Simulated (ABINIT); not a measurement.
# ZrS (Fm-3m) in ABINIT: notebook

One crystal, ZrS, is run at these levels: SOGGA, revPBE, WC, PBEsol; tasks: band structure, equation of state.

Program: ABINIT 10.8.3 (patched build). These are calculated values, not measurements. Logs are shortened: lines on timing, memory, paths and dates and some standing lists are left out, and cuts for length are marked. The log counts tension as positive stress, the text compression.

**1. The crystal as given**

Symmetry: Fm-3m, No. 225, cubic system. Conventional cell: a = 5.250 Å, b = 5.250 Å, c = 5.250 Å, α = 90.00°, β = 90.00°, γ = 90.00°. Around Zr (site symmetry m-3m) lie 6 S at 2.62 Å. S (site symmetry m-3m) is surrounded by 6 Zr at 2.62 Å.

**2. Band structure, SOGGA, spin-orbit coupling, no magnetisation**

run.abi reads:

```
# Datasets: ground state, then fixed potential
ndtset 2

# Pseudopotentials
pp_dirpath "./"
pseudos "Zr.GGA_PBE-JTH.xml, S.GGA_PBE-JTH.xml"

# Structure
acell 3*1.0 Angstrom
rprim
     0.0000000000     2.6250000000     2.6250000000
     2.6250000000     0.0000000000     2.6250000000
     2.6250000000     2.6250000000     0.0000000000
ntypat 2
znucl 40 16
natom 2
typat 1 2
xred
     0.0000000000     0.0000000000     0.0000000000
     0.5000000000     0.5000000000     0.5000000000

# Plane-wave basis
ecut 20.0
pawecutdg 40.0

# Exchange and correlation
ixc -150130

# Bands and occupations
occopt 3
tsmear 0.05 eV

# Spin
nspinor 2
nspden 1
pawspnorb 1

# SCF cycle
nstep 100

# Output
iomode 3
prtwf 0
prteig 0
prtebands 0
prtden1 1

# Dataset 1
kptopt1 4
ngkpt1 9 9 9
nshiftk1 1
shiftk1 0.0 0.0 0.0
nband1 26
tolvrs1 1.0e-9

# Dataset 2: bands along G-X-W-K-G-L-U-W-L-K
iscf2 -2
getden2 1
nband2 38
nbdbuf2 8
tolwfr2 1.0e-11
kptopt2 -9
ndivsm2 6
prteig2 1
prtvol2 -3
kptbounds2
     0.0000000000     0.0000000000     0.0000000000
     0.5000000000     0.0000000000     0.5000000000
     0.5000000000     0.2500000000     0.7500000000
     0.3750000000     0.3750000000     0.7500000000
     0.0000000000     0.0000000000     0.0000000000
     0.5000000000     0.5000000000     0.5000000000
     0.6250000000     0.2500000000     0.6250000000
     0.5000000000     0.2500000000     0.7500000000
     0.5000000000     0.5000000000     0.5000000000
     0.3750000000     0.3750000000     0.7500000000
```

Potentials or basis: JTH PAW PBE v2.0.

Run with:

```
abinit run.abi > log 2>&1
```

run.abo:

```text
.Version 10.8.3 of ABINIT
 DATASET    1 : space group F4 3 2 (#209); Bravais cF (face-center cubic)
================================================================================
 Values of the parameters that define the memory need for DATASET  1.
     intxc =       0    ionmov =       0      iscf =      17    lmnmax =      18
     lnmax =       6     mgfft =      30  mpssoang =       3    mqgrid =    3001
     natom =       2  nloc_mem =       2    nspden =       1   nspinor =       2
    nsppol =       1      nsym =      24    n1xccc =       1    ntypat =       2
    occopt =       3   xclevel =       2
       mpw =        1053          nfft =       27000          nkpt =          39
 PAW method is used; the additional fine FFT grid is defined by:
   mgfftf=        40    nfftf =     64000
================================================================================
================================================================================

 DATASET    2 : space group F4 3 2 (#209); Bravais cF (face-center cubic)
================================================================================
 Values of the parameters that define the memory need for DATASET  2.
     intxc =       0    ionmov =       0      iscf =      -2    lmnmax =      18
     lnmax =       6     mgfft =      30  mpssoang =       3    mqgrid =    3001
     natom =       2  nloc_mem =       2    nspden =       1   nspinor =       2
    nsppol =       1      nsym =      24    n1xccc =       1    ntypat =       2
    occopt =       3   xclevel =       2
       mpw =        1056          nfft =       27000          nkpt =         103
 PAW method is used; the additional fine FFT grid is defined by:
   mgfftf=        40    nfftf =     64000
================================================================================
================================================================================

--------------------------------------------------------------------------------
------------- Echo of variables that govern the present computation ------------
--------------------------------------------------------------------------------
 -outvars: echo values of preprocessed input variables --------
            acell      1.8897261259E+00  1.8897261259E+00  1.8897261259E+00 Bohr
              amu      9.12240000E+01  3.20660000E+01
             ecut      2.00000000E+01 Hartree
           getden1          0
           getden2          1
             iscf1         17
             iscf2         -2
              ixc     -150130
           jdtset        1    2
           kptopt1          4
           kptopt2         -9
         kptrlatt        9    0    0      0    9    0      0    0    9
          kptrlen1     6.31372530E+01
          kptrlen2     3.00000000E+01
            natom           2
            nband1         26
            nband2         38
           nbdbuf1          0
           nbdbuf2          8
           ndtset           2
           ndivsm1          0
           ndivsm2          6
            ngfft          30      30      30
          ngfftdg          40      40      40
             nkpt1         39
             nkpt2        103
          nspinor           2
            nstep         100
             nsym          24
           ntypat           2
           occopt           3
        pawcpxocc           2
        pawecutdg      4.00000000E+01 Hartree
        pawspnorb           1
         pawxcdev           0
        prtebands           0
[... 253 lines left out ...]
         ecut(hartree)=     20.000   => boxcut(ratio)=   2.12657

 Fine grid specifications (used for densities):

 getcut: wavevector=  0.0000  0.0000  0.0000  ngfft=  40  40  40
         ecut(hartree)=     40.000   => boxcut(ratio)=   2.00273
--------------------------------------------------------------------------------

================================================================================
 Non-SCF case, kpt    1 (  0.00000  0.00000  0.00000), residuals and eigenvalues=
  5.77E-12  9.22E-12  1.79E-12  7.49E-12  2.88E-12  6.52E-12  1.43E-12  3.67E-12
  3.78E-12  6.09E-12  1.11E-12  3.48E-12  5.33E-12  8.21E-12  6.64E-12  6.52E-12
  2.36E-12  6.04E-12  1.77E-12  4.52E-12  1.63E-12  8.14E-12  1.47E-12  3.74E-12
  1.93E-12  5.66E-12  2.85E-12  3.66E-12  4.42E-12  1.60E-12  1.23E-08  2.84E-08
  4.65E-08  1.13E-07  2.77E-08  6.28E-08  2.50E-04  9.13E-04
 -1.3783E+00 -1.3783E+00 -6.1234E-01 -6.1234E-01 -5.4896E-01 -5.4896E-01
 -5.4896E-01 -5.4896E-01 -1.2713E-01 -1.2713E-01  3.2260E-01  3.2260E-01
  3.2761E-01  3.2761E-01  3.2761E-01  3.2761E-01  4.0305E-01  4.0305E-01
  4.0305E-01  4.0305E-01  4.0518E-01  4.0518E-01  4.2905E-01  4.2905E-01
  4.2905E-01  4.2905E-01  5.1740E-01  5.1740E-01  7.1126E-01  7.1126E-01
[... 1314 lines left out ...]
  9.2705E-01  9.2707E-01
 Non-SCF case, kpt  103 (  0.37500  0.37500  0.75000), residuals and eigenvalues=
  5.21E-12  7.30E-12  5.62E-12  7.96E-12  1.93E-12  7.29E-12  4.13E-12  6.96E-12
  2.06E-12  4.87E-12  3.39E-12  5.96E-12  2.82E-12  6.24E-12  1.76E-12  6.58E-12
  2.08E-12  9.30E-12  2.44E-12  5.09E-12  2.66E-12  5.20E-12  2.70E-12  3.48E-12
  3.66E-12  7.15E-12  2.66E-12  4.26E-12  5.10E-12  3.45E-12  3.91E-12  2.58E-11
  2.38E-10  1.09E-08  9.95E-08  1.61E-07  3.34E-06  6.84E-05
 -1.3770E+00 -1.3770E+00 -6.1764E-01 -6.1764E-01 -5.5731E-01 -5.5731E-01
 -5.5377E-01 -5.5377E-01 -8.4786E-02 -8.4786E-02  2.2173E-01  2.2173E-01
  2.2854E-01  2.2854E-01  2.6049E-01  2.6049E-01  3.9915E-01  3.9915E-01
  5.1982E-01  5.1982E-01  5.2760E-01  5.2760E-01  5.4327E-01  5.4327E-01
  5.4732E-01  5.4732E-01  6.3935E-01  6.3935E-01  7.1973E-01  7.1973E-01
  7.6687E-01  7.6687E-01  8.3389E-01  8.3389E-01  8.6604E-01  8.6604E-01
  9.2937E-01  9.2946E-01

--- !ResultsGS
iteration_state: {dtset: 2, }
comment   : Summary of ground state results
lattice_vectors:
- [  0.0000000,   4.9605311,   4.9605311, ]
- [  4.9605311,   0.0000000,   4.9605311, ]
- [  4.9605311,   4.9605311,   0.0000000, ]
lattice_lengths: [   7.01525,    7.01525,    7.01525, ]
lattice_angles: [ 60.000,  60.000,  60.000, ] # degrees, (23, 13, 12)
lattice_volume:   2.4412627E+02
convergence: {deltae:  0.000E+00, res2:  0.000E+00, residm:  9.993E-12, diffor:  0.000E+00, }
etotal    :  -5.78564739E+01
entropy   :   0.00000000E+00
fermie    :   4.51665034E-01
cartesian_stress_tensor: null
pressure_GPa: null
xred      :
- [  0.0000E+00,   0.0000E+00,   0.0000E+00, Zr]
- [  5.0000E-01,   5.0000E-01,   5.0000E-01,  S]
cartesian_forces: null
force_length_stats: {min: null, max: null, mean: null, }
...

 Integrated electronic density in atomic spheres:
 ------------------------------------------------
 Atom  Sphere_radius  Integrated_density
    1        2.22030          9.04203750
    2        1.90380          3.64872543

================================================================================

 ----iterations are completed or convergence reached----

 Mean square residual over all n,k,spin=   47.071E-13; max=  99.933E-13
 reduced coordinates (array xred) for    2 atoms
       0.000000000000      0.000000000000      0.000000000000
       0.500000000000      0.500000000000      0.500000000000

 cartesian coordinates (angstrom) at end:
    1      0.00000000000000     0.00000000000000     0.00000000000000
    2      2.62500000000000     2.62500000000000     2.62500000000000
 length scales=  1.889726125908  1.889726125908  1.889726125908 bohr
              =  1.000000000000  1.000000000000  1.000000000000 angstroms
 Eigenvalues (hartree) for nkpt= 103  k points:
 kpt#   1, nband= 38, wtk=  1.00000, kpt=  0.0000  0.0000  0.0000 (reduced coord)
  -1.37826   -1.37826   -0.61234   -0.61234   -0.54896   -0.54896   -0.54896   -0.54896
  -0.12713   -0.12713    0.32260    0.32260    0.32761    0.32761    0.32761    0.32761
   0.40305    0.40305    0.40305    0.40305    0.40518    0.40518    0.42905    0.42905
   0.42905    0.42905    0.51740    0.51740    0.71126    0.71126    0.90067    0.90067
   0.90067    0.90067    0.90364    0.90364    1.04260    1.04419
 kpt#   2, nband= 38, wtk=  1.00000, kpt=  0.0294  0.0000  0.0294 (reduced coord)
  -1.37825   -1.37825   -0.61239   -0.61239   -0.54905   -0.54905   -0.54900   -0.54900
  -0.12658   -0.12658    0.31886    0.31886    0.32414    0.32414    0.32628    0.32628
   0.40256    0.40256    0.40553    0.40553    0.40718    0.40718    0.42935    0.42935
   0.43439    0.43439    0.52012    0.52012    0.71318    0.71318    0.89621    0.89621
   0.89796    0.89796    0.90263    0.90263    1.02478    1.04835
 kpt#   3, nband= 38, wtk=  1.00000, kpt=  0.0588  0.0000  0.0588 (reduced coord)
  -1.37821   -1.37821   -0.61254   -0.61254   -0.54933   -0.54933   -0.54911   -0.54911
  -0.12497   -0.12497    0.30546    0.30546    0.31973    0.31973    0.32277    0.32277
   0.39988    0.39988    0.41235    0.41235    0.41388    0.41388    0.43031    0.43031
   0.44671    0.44671    0.52873    0.52873    0.71879    0.71879    0.88448    0.88448
[... 587 lines left out ...]
   0.57207    0.57207    0.64813    0.64813    0.70886    0.70886    0.75600    0.75600
   0.79912    0.79912    0.86634    0.86634    0.92539    0.92540
 kpt# 102, nband= 38, wtk=  1.00000, kpt=  0.3875  0.3875  0.7250 (reduced coord)
  -1.37702   -1.37702   -0.61760   -0.61760   -0.55735   -0.55735   -0.55363   -0.55363
  -0.08314   -0.08314    0.21334    0.21334    0.23045    0.23045    0.25672    0.25672
   0.40986    0.40986    0.51576    0.51576    0.52271    0.52271    0.54369    0.54369
   0.55972    0.55972    0.64710    0.64710    0.71474    0.71474    0.75878    0.75878
   0.82057    0.82057    0.86346    0.86346    0.92705    0.92707
 kpt# 103, nband= 38, wtk=  1.00000, kpt=  0.3750  0.3750  0.7500 (reduced coord)
  -1.37701   -1.37701   -0.61764   -0.61764   -0.55731   -0.55731   -0.55377   -0.55377
  -0.08479   -0.08479    0.22173    0.22173    0.22854    0.22854    0.26049    0.26049
   0.39915    0.39915    0.51982    0.51982    0.52760    0.52760    0.54327    0.54327
   0.54732    0.54732    0.63935    0.63935    0.71973    0.71973    0.76687    0.76687
   0.83389    0.83389    0.86604    0.86604    0.92937    0.92946

== END DATASET(S) ==============================================================
================================================================================

 -outvars: echo values of variables after computation  --------
            acell      1.8897261259E+00  1.8897261259E+00  1.8897261259E+00 Bohr
           etotal1    -5.7856473864E+01
            fcart1    -0.0000000000E+00 -0.0000000000E+00 -0.0000000000E+00
                      -0.0000000000E+00 -0.0000000000E+00 -0.0000000000E+00
            rprim      0.0000000000E+00  2.6250000000E+00  2.6250000000E+00
                       2.6250000000E+00  0.0000000000E+00  2.6250000000E+00
                       2.6250000000E+00  2.6250000000E+00  0.0000000000E+00
           strten1     2.8272359188E-04  2.8272359188E-04  2.8272359188E-04
                       0.0000000000E+00  0.0000000000E+00  0.0000000000E+00
           xangst      0.0000000000E+00  0.0000000000E+00  0.0000000000E+00
                       2.6250000000E+00  2.6250000000E+00  2.6250000000E+00
             xred      0.0000000000E+00  0.0000000000E+00  0.0000000000E+00
                       5.0000000000E-01  5.0000000000E-01  5.0000000000E-01
 Calculation completed.
```

It took 3.2 min on 1 thread of Arm Neoverse V2, shared host; peak memory 0.22 GiB.

Results:

```yaml
Free_energy: -1574.3549 eV
Pressure: -8.3 GPa
Band_gap_on_the_k_mesh: none (metal or under the smearing width)
Valence_electrons_inside_the_program's_atomic_spheres: Zr 9.04; S 3.65
```

Levels at the corners of the path, in eV from the Fermi level:
| point | band 16 | band 17 | band 18 | band 19 | band 20 | band 21 |
| --- | --- | --- | --- | --- | --- | --- |
| Γ | -3.38 | -1.32 | -1.32 | -1.32 | -1.32 | -1.26 |
| X | -4.31 | -3.42 | -3.42 | 0.58 | 0.58 | 2.42 |
| W | -5.82 | 0.07 | 0.07 | 0.11 | 0.11 | 1.82 |
| K | -5.20 | -1.43 | -1.43 | 1.85 | 1.85 | 2.07 |
| Γ | -3.38 | -1.32 | -1.32 | -1.32 | -1.32 | -1.26 |
| L | -5.87 | 1.55 | 1.55 | 1.56 | 1.56 | 1.84 |
| U | -5.20 | -1.43 | -1.43 | 1.85 | 1.85 | 2.07 |
| W | -5.82 | 0.07 | 0.07 | 0.11 | 0.11 | 1.82 |
| L | -5.87 | 1.55 | 1.55 | 1.56 | 1.56 | 1.84 |
| K | -5.20 | -1.43 | -1.43 | 1.85 | 1.85 | 2.07 |

Caveat: the PAW data sets were made with another functional, which shifts forces and pressure a little.

(Continued in part 2 of 2.)
